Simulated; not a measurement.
**Ti: substituted relatives**

What happens to the structure of Ti under Ti → Mn; Ti → Sn? Each swap replaces an element on all its sites; cell and atoms are relaxed again.

Computed with an electronic-structure code (DFT PBEsol, scalar-relativistic, plane waves, PAW, unless a step's input says otherwise).

1 further run of the same task is left out (set aside as unsound or not needed).

### 1 The starting structure

Symmetry: Fm-3m, No. 225, cubic system. Conventional cell: a = 4.056 Å, b = 4.056 Å, c = 4.056 Å, α = 90.00°, β = 90.00°, γ = 90.00°. Around Ti (site symmetry m-3m) lie 12 Ti at 2.87 Å.

Coordinates:

```
Ti
1.0
     0.00000    2.02792    2.02792
     2.02792    0.00000    2.02792
     2.02792    2.02792    0.00000
Ti
1
Cartesian
  0.0000 0.0000 0.0000
```

This cell was relaxed beforehand with the same method: volume 16.68 Å³/atom, gap on the mesh none (metal).

### 2 Swap Ti → Mn

Mn starts from the relaxed positions of Ti, with all lengths scaled by 0.908, a guess from tabulated radii. Atoms that may carry a moment start with parallel spins.

### 3 Quick check of gap, pressure and forces (Mn)

File input.yaml:

```yaml
crystal:
  lattice:
    - [0.0, 1.8415722439, 1.8415722439]
    - [1.8415722439, 0.0, 1.8415722439]
    - [1.8415722439, 1.8415722439, 0.0]
  atoms:
    - { symbol: Mn, position: [0.0, 0.0, 0.0], spin: 4.0 }
basis:
  ecutwfc: 420
kpoints:
  mp_grid: { grid: [8, 8, 8] }
hamiltonian:
  xc: pbesol
scf:
  occupations: { method: gaussian, width: 0.1 }
  lower_state_search: "off"
output:
  forces: true
  stress: true
  eigenvalues: true
  populations: true
magnetization:
  spin_polarized: true
```

Command:

```
$ dft run input.yaml --threads 1 --pin off --max-ram 2560MiB --backend cpu --events-out ev --progress --plain --runs-dir out
```

The log of the run, shortened:

```text
[...]
SCF converged after 19 iterations
Magnetization: 0.4922 μB (7.7461 up, 7.2539 down)
Absolute magnetization: 0.5002 μB (∫|ρ↑−ρ↓|, with the PAW one-centre terms)
Spin contamination: 0.0077 ħ² per cell (⟨S²⟩ above its minimum at these occupations)
Per-site moments (μB) at R_I (Å): [(0.48585923142588733, 1.0743052829079587)]
Free energy (F): -3868.439942 eV
[...]
E sigma→0 (E₀):  -3868.435264 eV
Entropy (-TS):   -0.009356 eV (-9.356 meV/atom)
Fermi energy:    16.826135 eV
[...]
--- Forces (eV/Å), atoms counted from 1 ---
  atom   1  Mn    -0.00000000     0.00000000    -0.00000000
[...]
--- Stress (GPa, compression-positive) ---
      -36.891514       0.000000       0.000000
        0.000000     -36.891514       0.000000
        0.000000      -0.000000     -36.891514
  P = ⅓ Tr σ = -36.8915 GPa (-368.915 kbar)
--- Band table (eV; the first three rows and the last of 58) ---
  k-point 0 ↑: bands = ["-62.3703", "-30.9493", "-30.9493", "-30.9493", "9.0589", "15.7582", "15.7582", "15.7582", "16.9293", "16.9293", "37.1122", "41.7096", "41.7096", "41.7096"]
[...]
--- Löwdin populations: 1 site ---
  site symbol       q [e]    m [muB]
     0     Mn     14.8129     0.5018
  spilling = 0.012476 (of n_electrons = 15.000000)
```

Run time: 0.85 s. Hardware: 1 thread of AMD EPYC 9R45 (Zen 5), shared host; peak memory 0.29 GiB.

By site:

```tsv
atom	moment in the atom's sphere (μB)	Löwdin electrons
Mn1	0.49	14.81
```

The Löwdin counts miss 0.19 of the 15 electrons, which the atomic orbitals do not span, so they are no charges.

From the probe: pressure -36.9 GPa, largest force 0.00 eV/Å, gap on this mesh none (metal). Stress or forces are large, so a loose relaxation on a coarse mesh comes first.

### 4 A loose first relaxation (Mn)

File input.yaml:

```yaml
crystal:
  lattice:
    - [0.0, 1.8415722439, 1.8415722439]
    - [1.8415722439, 0.0, 1.8415722439]
    - [1.8415722439, 1.8415722439, 0.0]
  atoms:
    - { symbol: Mn, position: [0.0, 0.0, 0.0], spin: 0.53 }
basis:
  ecutwfc: 420
kpoints:
  mp_grid: { grid: [10, 10, 10] }
hamiltonian:
  xc: pbesol
scf:
  occupations: { method: gaussian, width: 0.1 }
output:
  forces: true
  stress: true
  eigenvalues: true
  populations: true
magnetization:
  spin_polarized: true
relax:
  adjacent_minimum: "off"
  f_tol: 0.05
  max_steps: 60
  cell: { stress_tol: 0.5 }
```

Command:

```
$ dft run input.yaml --threads 1 --pin off --max-ram 2560MiB --backend cpu --events-out ev --progress --plain --runs-dir out
```

The log of the run:

```text
Warning: RAYON_NUM_THREADS=1 ignored (pool sized by the plan → 1); use --threads N
Engine: dft, x86_64-unknown-linux-gnu
Pseudopotentials: kind: paw
Pseudopotential: Mn, paw, valence charge 15, recommended cutoff 420 eV (normal), Mn.paw
Functional definition: PBEsol
  exchange = pbesol_x
  correlation = pbesol_c
Crystal: 1 atoms, lattice volume = 12.491 Å³
Basis set: ecut = 420 eV, 259 PW (Γ), exchange–correlation on 36×36×36 points (8 copies of the dense FFT grid, shifted against one another)
Bands: 12, of which v1, the nominal top of the filled ones, is band 8 counted from 1 (7 counted from 0)
Symmetry: 48 space group operations
Space group: Fm-3m (ITA 225), of the structure as read, at distance tolerance 2.3e-5 Å
Magnetic group: BNS 225.116 (UNI 1618), of the structure as read, at distance tolerance 2.3e-5 Å
k-points: 47 of 1000
Non-local potential: Mn, projectors of the file, l = 0: 3, l = 1: 2, l = 2: 3, l = 3: 1
PAW form: soft (Blöchl's): semilocal exchange-correlation on the pseudo side does not see the compensation charge
PAW frozen core: Mn, regenerated for the run's functional, and the local potential with it (the file was generated under x = pbe(κ = 0.804, μ = 0.2195149727645171), c = pbe(β = 0.06672455060314922))
PAW one-centre angular grid: Mn, 590 points (default); XC on 64 Gauss nodes
Initial density: superposition of atomic densities (chi_scale 0.1, normalization cell)
Starting moments: Σ|m| = 0.53 μB on 1 of 1 site
Initial wavefunctions: pseudopotential atomic-orbital guess
Functional: x = pbesol(κ = 0.804, μ = 0.12345679012345678), c = pbesol(β = 0.046)
SCF iter   1: F=—  HF=-3869.441280 eV  |F-HF|=—  |Δ(HF+E_count)|=         —  Δρ=9.82e-2 (↑9.82e-2 ↓8.55e-2)  dr2=3.10e0  dr2_m=1.10e-2  M=0.422 μB ∫|m|=0.424 μB  β_m=0.30  ethr=3.10e-3  ⟨swp⟩=4.1  Hψ=5243  notcnv=0
Mixer restart at iter 1: flushing history
preconditioner: auto → none  [metal: Δε(μ)=0.038 eV  Ē_g=9.045 eV  σ=0.100 eV  W_gap=0.21  n_scr=0 (ndim 8)  ℏωp=27.8 eV  f_vac=0.000  D(μ)=1.29/eV (n_scr^D=14)]
SCF iter   2: F=—  HF=-3867.871948 eV  |F-HF|=—  |Δ(HF+E_count)|=    1.57e0  Δρ=1.85e-2 (↑1.63e-2 ↓1.85e-2)  dr2=4.80e-2  dr2_m=4.48e-3  M=0.446 μB ∫|m|=0.453 μB  β_m=0.29  ethr=3.10e-3  ⟨swp⟩=3.0  Hψ=3128  notcnv=0  defer=28
SCF iter   3: F=—  HF=-3868.077606 eV  |F-HF|=—  |Δ(HF+E_count)|=         —  Δρ=2.53e-2 (↑1.49e-2 ↓2.53e-2)  dr2=1.24e-2  dr2_m=3.95e-2  M=0.282 μB ∫|m|=0.287 μB  β_m=0.29  ethr=3.20e-4  ⟨swp⟩=2.5  Hψ=2334  notcnv=0  defer=27
Mixer restart at iter 3: flushing history
SCF iter   4: F=—  HF=-3868.213761 eV  |F-HF|=—  |Δ(HF+E_count)|=   1.36e-1  Δρ=2.14e-2 (↑1.26e-2 ↓2.14e-2)  dr2=8.22e-3  dr2_m=3.00e-2  M=0.256 μB ∫|m|=0.261 μB  β_m=0.52  ethr=8.25e-5  ⟨swp⟩=2.5  Hψ=1953  notcnv=0  defer=27
SCF iter   5: F=—  HF=-3868.437435 eV  |F-HF|=—  |Δ(HF+E_count)|=   2.24e-1  Δρ=5.77e-3 (↑5.09e-3 ↓5.77e-3)  dr2=4.30e-4  dr2_m=3.19e-3  M=0.177 μB ∫|m|=0.182 μB  β_m=0.72  ethr=5.48e-5  ⟨swp⟩=2.1  Hψ=2250  notcnv=0  defer=27
SCF iter   6: F=—  HF=-3868.443509 eV  |F-HF|=—  |Δ(HF+E_count)|=   6.07e-3  Δρ=2.19e-3 (↑9.08e-4 ↓2.19e-3)  dr2=6.70e-4  dr2_m=7.52e-5  M=0.155 μB ∫|m|=0.159 μB  β_m=0.60  ethr=2.87e-6  ⟨swp⟩=2.0  Hψ=1890  notcnv=0  defer=27
SCF iter   7: F=—  HF=-3868.442827 eV  |F-HF|=—  |Δ(HF+E_count)|=   6.82e-4  Δρ=1.37e-3 (↑1.37e-3 ↓7.92e-4)  dr2=3.40e-4  dr2_m=3.47e-5  M=0.150 μB ∫|m|=0.153 μB  β_m=0.67  ethr=2.87e-6  ⟨swp⟩=2.0  Hψ=2028  notcnv=0  defer=27
SCF iter   8: F=—  HF=-3868.443199 eV  |F-HF|=—  |Δ(HF+E_count)|=   3.73e-4  Δρ=1.39e-3 (↑1.39e-3 ↓5.89e-4)  dr2=3.12e-4  dr2_m=3.28e-5  M=0.147 μB ∫|m|=0.150 μB  β_m=0.83  ethr=2.26e-6  ⟨swp⟩=1.0  Hψ=1168  notcnv=0  defer=27
SCF iter   9: F=—  HF=-3868.443283 eV  |F-HF|=—  |Δ(HF+E_count)|=   8.43e-5  Δρ=5.50e-4 (↑1.68e-4 ↓5.50e-4)  dr2=4.37e-5  dr2_m=5.40e-6  M=0.140 μB ∫|m|=0.143 μB  β_m=0.84  ethr=2.08e-6  ⟨swp⟩=2.0  Hψ=1390  notcnv=0  defer=27
SCF iter  10: F=—  HF=-3868.443289 eV  |F-HF|=—  |Δ(HF+E_count)|=   5.30e-6  Δρ=8.12e-5 (↑8.12e-5 ↓2.74e-5)  dr2=3.21e-7  dr2_m=3.14e-7  M=0.142 μB ∫|m|=0.145 μB  β_m=0.92  ethr=2.91e-7  ⟨swp⟩=2.3  Hψ=1538  notcnv=0  defer=27
SCF iter  11: F=—  HF=-3868.443289 eV  |F-HF|=—  |Δ(HF+E_count)|=   2.60e-8  Δρ=2.98e-5 (↑2.98e-5 ↓2.74e-5)  dr2=3.02e-7  dr2_m=2.89e-10  M=0.142 μB ∫|m|=0.145 μB  β_m=0.96  ethr=2.14e-9  ⟨swp⟩=1.4  Hψ=1227  notcnv=0  defer=27
SCF iter  12: F=—  HF=-3868.443289 eV  |F-HF|=—  |Δ(HF+E_count)|=   1.47e-8  Δρ=2.06e-6 (↑2.06e-6 ↓5.58e-7)  dr2=4.93e-10  dr2_m=9.86e-11  M=0.142 μB ∫|m|=0.145 μB  β_m=0.98  ethr=2.01e-9  ⟨swp⟩=2.3  Hψ=1457  notcnv=0  defer=27
SCF iter  13: F=-3868.443289 eV  HF=-3868.443289 eV  |F-HF|=3.82e-11  |Δ(HF+E_count)|=  1.14e-10  Δρ=4.67e-7 (↑2.34e-7 ↓4.67e-7)  dr2=4.20e-11  dr2_m=1.71e-12  M=0.142 μB ∫|m|=0.145 μB  ethr=3.28e-12  ⟨swp⟩=2.4  Hψ=3660  notcnv=0
SCF 1 converged in 13 iterations: F = -3868.443289 eV  dr2 = 4.20e-11
relax step   1: F+E_penalty+E_count = -3868.44328869 eV  Δ(F+E_penalty+E_count) = +0.000e0 eV  max|allowed force component| = 0.000e0 eV/Å  Δτ_max = 0.0000 Å  P = -38.144 GPa  Ω = 12.491 Å³  (13 SCF iters, dr2 threshold 1.00e-7 eV, accepted)
[... 22 lines left out ...]
relax step   2: F+E_penalty+E_count = -3868.73060477 eV  Δ(F+E_penalty+E_count) = -2.873e-1 eV  max|allowed force component| = 0.000e0 eV/Å  Δτ_max = 0.0000 Å  P = -10.410 GPa  Ω = 10.752 Å³  energy of the carried Pulay correction = +3.227e-4 eV  (12 SCF iters, dr2 threshold 1.00e-7 eV, accepted)
[... 18 lines left out ...]
relax step   3: F+E_penalty+E_count = -3868.74138951 eV  Δ(F+E_penalty+E_count) = -1.078e-2 eV  max|allowed force component| = 0.000e0 eV/Å  Δτ_max = 0.0000 Å  P = +4.696 GPa  Ω = 10.219 Å³  energy of the carried Pulay correction = +4.315e-4 eV  (12 SCF iters, dr2 threshold 1.00e-7 eV, accepted)
[... 19 lines left out ...]
relax step   4: F+E_penalty+E_count = -3868.74353228 eV  Δ(F+E_penalty+E_count) = -2.143e-3 eV  max|allowed force component| = 0.000e0 eV/Å  Δτ_max = 0.0000 Å  P = -0.034 GPa  Ω = 10.370 Å³  energy of the carried Pulay correction = +4.001e-4 eV  (14 SCF iters, dr2 threshold 1.00e-7 eV, accepted)
[... 14 lines left out ...]
relax step   5: F+E_penalty+E_count = -3868.74310824 eV  Δ(F+E_penalty+E_count) = +4.240e-4 eV  max|allowed force component| = 0.000e0 eV/Å  Δτ_max = 0.0000 Å  P = -0.020 GPa  Ω = 10.370 Å³  stress off target by 2.01e-2 GPa  SCF on the basis re-selected at this cell (its energy is not comparable with the rows above)  (9 SCF iters)
basis re-selected at this cell: Δ(F+E_penalty+E_count) = +4.240e-4 eV, ΔP = +0.014 GPa vs the last step (what re-selecting the basis moved, of the pressure what is left beyond the Pulay correction that the steps carried, after the strain that the cell walked since its last selection, with what the two solves' SCF thresholds leave and, on support functions, any second-order correction that the steps lacked; it is no measure of the basis error at this ecutwfc). This SCF's stress stands 2.01e-2 GPa from its target on what of the cell is left free (relax.cell.stress_tol is 5.00e-1 GPa) and its largest allowed force component is 0.00e0 eV/Å (relax.f_tol is 5.00e-2 eV/Å): within both
SCF converged after 9 iterations
Magnetization: 0.0497 μB (7.5249 up, 7.4751 down)
Absolute magnetization: 0.0503 μB (∫|ρ↑−ρ↓|, with the PAW one-centre terms)
Spin contamination: 0.0002 ħ² per cell (⟨S²⟩ above its minimum at these occupations)
Per-site moments (μB) at R_I (Å): [(0.048237162190432545, 1.0096972431959725)]
Free energy (F): -3868.743108 eV
Harris-Foulkes:  -3868.743108 eV  (|F-HF|=4.55e-13)
Internal energy: -3868.734714 eV  (E = F + TS)
E sigma→0 (E₀):  -3868.738911 eV
Entropy (-TS):   -0.008394 eV (-8.394 meV/atom)
Fermi energy:    21.004183 eV
--- Per-component energies (eV) ---
  E_band       = -146.514743
  E_kinetic    = 309.610239
  E_local      = -1523.152881  (includes V_loc(G=0)·N_el)
  E_nonlocal   = 237.209223
  E_hartree    = 634.735874
  E_xc         = -115.722932
  E_vxc        = -148.897317  (∫ρ·V_xc dr)
  E_paw        = -1265.985747  (= ΣΔE_a)
  E_vpaw       = -290.755742  (= ΣTr[D̂ρ^β])
  E_aug_tail   = -0.000009  (compensation charges beyond the density's cutoff)
  E_ewald      = -2145.598131
  E_core_change = 0.169650  (= ΣΔE_core)
  E_smearing   = -0.008394  (= −TS)
  E_closure    = -0.000000  (closes the sum)
  Σ components = -3868.743108   (vs F -3868.743108, Δ=0.00e0)
--- Forces (eV/Å), atoms counted from 1 ---
  atom   1  Mn    -0.00000000     0.00000000     0.00000000
  max |Σ_I F_I| component: 5.75e-32 eV/Å
--- Stress (GPa, compression-positive) ---
       -0.020124      -0.000000      -0.000000
       -0.000000      -0.020124      -0.000000
       -0.000000      -0.000000      -0.020124
  P = ⅓ Tr σ = -0.0201 GPa (-0.201 kbar)
--- Band table (eV; the first three rows and the last of 94) ---
  k-point 0 ↑: bands = ["-58.0908", "-26.4408", "-26.4408", "-26.4408", "12.4816", "19.7951", "19.7951", "19.7951", "21.5489", "21.5489", "42.6166", "48.5045"]
  k-point 1 ↑: bands = ["-58.0735", "-26.5262", "-26.4517", "-26.4517", "12.9136", "19.6130", "19.9264", "19.9264", "21.4848", "21.4848", "42.4861", "45.5781"]
  k-point 2 ↑: bands = ["-58.0281", "-26.7471", "-26.4800", "-26.4800", "14.0870", "19.2556", "20.1113", "20.1113", "21.5123", "21.5123", "39.8083", "43.7582"]
  k-point 46 ↓: bands = ["-57.7934", "-27.0266", "-26.8708", "-26.7051", "17.1542", "18.0726", "19.5098", "21.5793", "23.2066", "29.6876", "32.7203", "33.4607"]
--- Relaxed structure (4 steps of the walk, 4 accepted, 1 SCFs on fresh bases) ---
  F+E_penalty+E_count = -3868.74310824 eV   max|allowed force component| = 0.000e0 eV/Å   (the final SCF, on the basis selected at the relaxed cell)
  cell:  # Å, volume = 10.3702 Å³
    - [5.923369938034705e-34, 1.7308212548102657, 1.7308212548102657]
    - [1.7308212548102657, 8.980593258184895e-34, 1.7308212548102657]
    - [1.7308212548102657, 1.7308212548102657, -1.2738430082239024e-35]
  atoms:
    - { symbol: Mn, position: [0.0, 0.0, 0.0] }
--- Löwdin populations: 1 site ---
  site symbol       q [e]    m [muB]
     0     Mn     14.8276     0.0505
  spilling = 0.011493 (of n_electrons = 15.000000)
```

Wall time 4.1 s (1 thread of AMD EPYC 9R45 (Zen 5), shared host); peak memory 0.32 GiB.

Step by step:

| step | energy from step 1 (eV/cell) | largest force component (eV/Å) | pressure (GPa) | volume (Å³) |
| --- | --- | --- | --- | --- |
| 1 | 0.0000 | 0.0000 | -38.14 | 12.49 |
| 2 | -0.2873 | 0.0000 | -10.41 | 10.75 |
| 3 | -0.2981 | 0.0000 | 4.70 | 10.22 |
| 4 | -0.3002 | 0.0000 | -0.03 | 10.37 |
| 5 | -0.2998 | 0.0000 | -0.02 | 10.37 |

Step 1 is the start. Step 5 repeats the geometry before it on a plane-wave basis chosen anew for that cell, so its energy need not be comparable with the rows above.

Lengths and angles in the start's conventional setting:

|  | before | after | change |
| --- | --- | --- | --- |
| a (Å) | 3.683 | 3.462 | -6.0 % |
| b (Å) | 3.683 | 3.462 | -6.0 % |
| c (Å) | 3.683 | 3.462 | -6.0 % |
| volume (Å³/atom) | 12.49 | 10.37 | -17.0 % |
| shortest distance (Å) | 2.604 | 2.448 | -6.0 % |
| space group (0.01 Å) | Fm-3m | Fm-3m | same |

The run keeps the 48 symmetry operations of the start, so it could not have lowered the symmetry.

Site by site:

```tsv
atom	Löwdin electrons
Mn1	14.83
```

The Löwdin counts miss 0.17 of the 15 electrons, which the atomic orbitals do not span, so they are no charges.

### 5 Relaxing cell and atoms (Mn)

File input.yaml:

```yaml
crystal:
  lattice:
    - [0.0, 1.7308212548, 1.7308212548]
    - [1.7308212548, 0.0, 1.7308212548]
    - [1.7308212548, 1.7308212548, 0.0]
  atoms:
    - { symbol: Mn, position: [0.0, 0.0, 0.0], spin: 0.1 }
basis:
  ecutwfc: 420
kpoints:
  mp_grid: { grid: [20, 20, 20] }
hamiltonian:
  xc: pbesol
scf:
  occupations: { method: gaussian, width: 0.1 }
output:
  forces: true
  stress: true
  eigenvalues: true
  populations: true
magnetization:
  spin_polarized: true
relax:
  adjacent_minimum: "off"
  f_tol: 0.01
  max_steps: 60
  cell: { stress_tol: 0.1 }
```

Command:

```
$ dft run input.yaml --threads 1 --pin off --max-ram 2560MiB --backend cpu --events-out ev --progress --plain --runs-dir out
```

The log of the run, shortened:

```text
Warning: RAYON_NUM_THREADS=1 ignored (pool sized by the plan → 1); use --threads N
[...]
Pseudopotentials: kind: paw
Pseudopotential: Mn, paw, valence charge 15, recommended cutoff 420 eV (normal), Mn.paw
Functional definition: PBEsol
[...]
Crystal: 1 atoms, lattice volume = 10.370 Å³
Basis set: ecut = 420 eV, 181 PW (Γ), exchange–correlation on 36×36×36 points (8 copies of the dense FFT grid, shifted against one another)
Bands: 12, of which v1, the nominal top of the filled ones, is band 8 counted from 1 (7 counted from 0)
Symmetry: 48 space group operations
Space group: Fm-3m (ITA 225), of the structure as read, at distance tolerance 2.2e-5 Å
Magnetic group: BNS 225.116 (UNI 1618), of the structure as read, at distance tolerance 2.2e-5 Å
k-points: 256 of 8000
[...]
Starting moments: Σ|m| = 0.1 μB on 1 of 1 site
[...]
SCF iter   1: F=—  HF=-3869.815794 eV  |F-HF|=—  |Δ(HF+E_count)|=         —  Δρ=1.22e-1 (↑1.22e-1 ↓1.16e-1)  dr2=4.09e0  dr2_m=1.18e-3  M=0.063 μB ∫|m|=0.064 μB  β_m=0.30  ethr=3.10e-3  ⟨swp⟩=4.2  Hψ=29371  notcnv=0
[...]
WARN: the starting moments were not kept: the SCF closed with an absolute magnetisation of 4.9e-6 μB, where they sum to 0.1 μB in size (1 site). That is at most 0.1 of that sum. Measured as dr2_m measures the in/out step, that magnetisation stands 3.8e-11 eV from none, at or under the [...]
Fermi energy:    21.071698 eV
[...]
--- Forces (eV/Å), atoms counted from 1 ---
  atom   1  Mn    -0.00000000     0.00000000     0.00000000
[...]
--- Stress (GPa, compression-positive) ---
       -0.000708      -0.000000      -0.000000
       -0.000000      -0.000708      -0.000000
       -0.000000      -0.000000      -0.000708
  P = ⅓ Tr σ = -0.0007 GPa (-0.007 kbar)
--- Band table (eV; the first three rows and the last of 512) ---
  k-point 0 ↑: bands = ["-58.0113", "-26.3602", "-26.3602", "-26.3602", "12.5152", "19.8539", "19.8539", "19.8539", "21.6389", "21.6389", "42.6503", "48.5677"]
[...]
--- Relaxed structure (3 steps of the walk, 3 accepted, 1 SCFs on fresh bases) ---
  F+E_penalty+E_count = -3868.74129056 eV   max|allowed force component| = 0.000e0 eV/Å   (the final SCF, on the basis selected at the relaxed cell)
  cell:  # Å, volume = 10.3564 Å³
    - [-2.069994888363833e-34, 1.73005377394216, 1.73005377394216]
    - [1.73005377394216, 4.063360158264198e-34, 1.73005377394216]
    - [1.73005377394216, 1.73005377394216, -9.364736490145995e-35]
  atoms:
    - { symbol: Mn, position: [0.0, 0.0, 0.0] }
--- Löwdin populations: 1 site ---
  site symbol       q [e]    m [muB]
     0     Mn     14.8285     0.0000
  spilling = 0.011434 (of n_electrons = 15.000000)
```

Run time: 11 s. Hardware: 1 thread of AMD EPYC 9R45 (Zen 5), shared host; peak memory 0.39 GiB.

Relaxation path:

| step | energy from step 1 (eV/cell) | largest force component (eV/Å) | pressure (GPa) | volume (Å³) |
| --- | --- | --- | --- | --- |
| 1 | 0.0000 | 0.0000 | -0.41 | 10.37 |
| 2 | 0.0000 | 0.0000 | -0.15 | 10.36 |
| 3 | 0.0000 | 0.0000 | 0.00 | 10.36 |
| 4 | 0.0000 | 0.0000 | 0.00 | 10.36 |

Step 1 is the start. Step 4 repeats the geometry before it on a plane-wave basis chosen anew for that cell, so its energy need not be comparable with the rows above.

Lengths and angles in the start's conventional setting:

|  | before | after | change |
| --- | --- | --- | --- |
| a (Å) | 3.462 | 3.460 | 0.0 % |
| b (Å) | 3.462 | 3.460 | 0.0 % |
| c (Å) | 3.462 | 3.460 | 0.0 % |
| volume (Å³/atom) | 10.37 | 10.36 | -0.1 % |
| shortest distance (Å) | 2.448 | 2.447 | 0.0 % |
| space group (0.01 Å) | Fm-3m | Fm-3m | same |

The run keeps the 48 symmetry operations of the start, so it could not have lowered the symmetry.

By site:

```tsv
atom	Löwdin electrons
Mn1	14.83
```

The Löwdin counts miss 0.17 of the 15 electrons, which the atomic orbitals do not span, so they are no charges.

### 6 Ti → Sn: the starting cell

Sn starts from the relaxed positions of Ti, with all lengths scaled by 0.908, a guess from tabulated radii.

### 7 Quick check of gap, pressure and forces (Sn)

File input.yaml:

```yaml
crystal:
  lattice:
    - [0.0, 1.8415722439, 1.8415722439]
    - [1.8415722439, 0.0, 1.8415722439]
    - [1.8415722439, 1.8415722439, 0.0]
  atoms:
    - { symbol: Sn, position: [0.0, 0.0, 0.0] }
basis:
  ecutwfc: 420
kpoints:
  mp_grid: { grid: [8, 8, 8] }
hamiltonian:
  xc: pbesol
scf:
  occupations: { method: gaussian, width: 0.1 }
output:
  forces: true
  stress: true
  eigenvalues: true
```

Command:

```
$ dft run input.yaml --threads 1 --pin off --max-ram 2560MiB --backend cpu --events-out ev --progress --plain --runs-dir out
```

The log of the run, shortened:

```text
[...]
SCF converged after 6 iterations
Free energy (F): -5944.423409 eV
[...]
E sigma→0 (E₀):  -5944.420964 eV
Entropy (-TS):   -0.004890 eV (-4.890 meV/atom)
Fermi energy:    28.456215 eV
[...]
--- Forces (eV/Å), atoms counted from 1 ---
  atom   1  Sn     0.00000000     0.00000000    -0.00000000
[...]
--- Stress (GPa, compression-positive) ---
      248.320506      -0.000000       0.000000
        0.000000     248.320506       0.000000
        0.000000       0.000000     248.320506
  P = ⅓ Tr σ = 248.3205 GPa (2483.205 kbar)
--- Band table (eV; the first three rows and the last of 29) ---
  k-point 0: bands = ["4.3267", "4.3267", "4.3267", "5.0781", "5.0781", "8.2409", "37.4906", "41.5659", "41.5659", "41.5659", "46.6695"]
[...]
```

Run time: 0.33 s. Hardware: 1 thread of AMD EPYC 9R45 (Zen 5), shared host; peak memory 0.29 GiB.

The probe gives pressure 248.3 GPa, largest force 0.00 eV/Å, gap on this mesh none (metal). With stress or forces this large, a rough relaxation on a coarse mesh goes ahead of the careful one.

(Continued in part 2 of 2.)
